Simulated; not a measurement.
Input of a run:

input.yaml

```yaml
crystal:
  lattice:
    - [-1.9796595667, 1.9796595667, 1.9796595667]
    - [1.9796595667, -1.9796595667, 1.9796595667]
    - [1.9796595667, 1.9796595667, -1.9796595667]
  atoms:
    - { symbol: Pb, position: [0.0, 0.0, 0.0] }
hamiltonian:
  xc: pbesol
  pseudopotentials: { kind: paw }
kpoints:
  mp_grid: { grid: [9, 9, 9] }
scf:
  occupations: { method: fermi_dirac, width: 0.05 }
output:
  forces: true
  stress: true
  eigenvalues: true
relax:
  f_tol: 0.01
  max_steps: 40
  cell: { stress_tol: 0.05, p_target: 10.0 }
```

Potentials or basis: built-in PAW.

Launch:

```console
$ dft run input.yaml --threads 2 --pin off --max-ram 5632MiB --backend cpu --events-out ev --progress --plain --runs-dir out
```

Task: Estimate the relaxed volume.

Result: 25.66 Å³/atom.

Task: Estimate the space group after relaxing (to 0.05 Å).

Result: Im-3m (No. 229).

Task: What does it give for the relaxed cell?

Result: a = 3.218 Å, b = 3.218 Å, c = 3.218 Å, α = 109.47°, β = 109.47°, γ = 109.47°.

Task: What does it give for the band gap on the k mesh?

Result: None (metal or under the smearing width).

Final structure:
```cif
data_structure
_symmetry_space_group_name_H-M 'P 1'
_symmetry_Int_Tables_number 1
_cell_length_a 3.2181
_cell_length_b 3.2181
_cell_length_c 3.2181
_cell_angle_alpha 109.471
_cell_angle_beta 109.471
_cell_angle_gamma 109.471
_cell_volume 25.66
loop_
_atom_site_label
_atom_site_type_symbol
_atom_site_fract_x
_atom_site_fract_y
_atom_site_fract_z
_atom_site_occupancy
Pb1 Pb 0.00000 0.00000 0.00000 1
```

Caveat: the volume moved by over 15 %; the PAW data sets come from PBE, with cores solved anew for the run's functional, which leaves a small shift of forces and pressure. Spin-orbit coupling is left out, which matters for the levels of Pb.

Cost: the PBEsol cell relaxation behind this took 6.1 s of wall time on 2 threads of AMD EPYC 7R43 (Zen 3), with a peak memory of 0.34 GiB. The host was shared with other jobs. The program was a development build.
